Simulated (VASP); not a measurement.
Runs of VASP 6.6.1 on Ra. Symmetry: Im-3m, No. 229, cubic system. The conventional cell has a = 5.148 Å, b = 5.148 Å, c = 5.148 Å, α = 90.00°, β = 90.00°, γ = 90.00°. Ra (site symmetry m-3m) is surrounded by 8 Ra at 4.46 Å. 

| task | level | potentials or basis | k mesh | cutoff (eV) | smearing | grid for exact exchange (PRECFOCK) | exchange at q = 0 | mesh quality | gap on the mesh (eV) | pressure (GPa) |
| --- | --- | --- | --- | --- | --- | --- | --- | --- | --- | --- |
| single point | PBE | VASP PAW PBE potentials, release 64 (Ra_sv) | 7 × 7 × 7 | 520 | fermi-dirac 0.05 eV | - | - | not flagged | none | 0.4 |
| single point | PBEsol | VASP PAW PBE potentials, release 64 (Ra_sv) | 7 × 7 × 7 | 500 | gaussian 0.02 eV | - | - | not flagged | none | (b) |
| single point | LDA | VASP PAW LDA potentials, release 64 (Ra_sv) | 7 × 7 × 7 | 520 | gaussian 0.1 eV | - | - | not flagged | none | (a) |
| atomic charges | r2SCAN+rVV10 | VASP PAW PBE potentials, release 64 (Ra_sv) | 7 × 7 × 7 | 520 | fermi-dirac 0.05 eV | - | - | not flagged | none | 0.4 |
| density of states | TPSSh+D3 | VASP PAW PBE potentials, release 64 (Ra_sv) | 4 × 4 × 4 | 520 | tetrahedron | Fast | truncated | coarse | none | 0.3 |
| core levels | PBE+D4 | VASP PAW PBE potentials, release 64 (Ra_sv) | 7 × 7 × 7 | 500 | gaussian 0.01 eV | - | - | not flagged | none | -0.1 |
| single point | PBEsol+D4 | VASP PAW PBE potentials, release 64 (Ra_sv) | 7 × 7 × 7 | 520 | methfessel-paxton 0.2 eV | - | - | not flagged | none | -0.7 |

Alike in all rows: no spin polarisation; cell as given.

Task: Fill in the values left out.

Result: (a) -0.9; (b) -0.3.

Caveats: some runs use coarse meshes; spin-orbit coupling is left out, which moves the levels of the heavy elements; the PAW data sets were made with another functional, which shifts forces and pressure a little (some runs); pairwise dispersion overbinds metals, which lowers pressure and volume (some runs).

A k mesh can miss the band edges, and the runs leave out spin-orbit coupling on Ra.

A gap of «none» marks a metal or a gap under the smearing width.

Not every run made on this cell is shown here.

Cost: 7 timed runs behind this took 8 s to 2.2 min of wall time each (median 17 s), on one MPI rank of AMD EPYC 7R43 (Zen 3) or Intel Xeon Platinum 8488C (Sapphire Rapids). Among them: LDA single point, 8 s; PBEsol+D4 single point, 12 s; PBEsol single point, 13 s; PBE single point, 35 s. Launch command: `mpirun -np 1 vasp_std > vasp.out`. This isn't a like-for-like benchmark. The hosts were shared with other jobs, which can slow a run.
